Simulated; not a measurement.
## ZrOs: do energies and stresses tell the same story?

The calculation used an electronic-structure code, DFT PBE, scalar-relativistic, plane waves, PAW.

Settings: cutoff 420 eV, Γ-centred mesh 14×14×14 on the computed 2-atom cell, Gaussian smearing of 0.10 eV; no spin polarisation.

Relaxed cell: Pm-3m, a = 3.282 Å, b = 3.282 Å, c = 3.282 Å, α = 90.00°, β = 90.00°, γ = 90.00°, 2 atoms in the primitive cell. Whether it is the stable form of this composition wasn't checked.

Energies at zero smearing and pressures from the stress tensor, at volumes with shape and atoms relaxed:
```
V (Å³/atom) E − E(first) (meV/atom) P (GPa)
     15.558                     0.00    34.78
     16.089                   -96.99    24.05
     16.619                  -161.13    14.80
     17.149                  -196.74     6.82
     17.680                  -207.71    -0.01
     18.210                  -197.74    -5.82
     18.741                  -170.05   -10.76
     19.448                  -110.05   -16.24
```

Check P = −dE/dV between neighbouring volumes, and get the bulk modulus from the pressures alone.

With 1 eV/Å³ = 160.2 GPa:
```tsv
middle V (Å³/atom)	−ΔE/ΔV (GPa)	mean P (GPa)
15.823	29.297	29.412
16.354	19.377	19.421
16.884	10.756	10.809
17.415	3.315	3.404
17.945	-3.012	-2.916
18.475	-8.364	-8.289
19.094	-13.593	-13.500
```

The two differ by 0.12 GPa at most. The mean of two end pressures misses the average over a step by about ΔV² P″/12, up to 0.12 GPa here; with that taken off 0.07 GPa remains. The stress is the derivative of the free energy, not of the energy at zero smearing, and with free energies 0.01 GPa remains. Around V = 17.680 Å³/atom, the two neighbours give B = −V ΔP/ΔV = 17.680 × 12.64 / 1.061 = 210.7 GPa, against B0 = 209.3 GPa from the Birch–Murnaghan fit of the energies.

Spin–orbit coupling is left out, which can shift energies with elements as heavy as these.

Wall-clock times with 2 atoms in the input, where recorded: PBE single point (8 runs), 1.7 to 22 s each; PBE cell relaxation, 21 s. They ran on one thread of Arm Neoverse V1 (where recorded). Launch command: `dft run input.yaml --threads 1 --pin off --max-ram 2560MiB --backend cpu --events-out ev --progress --plain --runs-dir out`. Each time covers all that its run computed. Some hosts were shared, and the program was a development build.
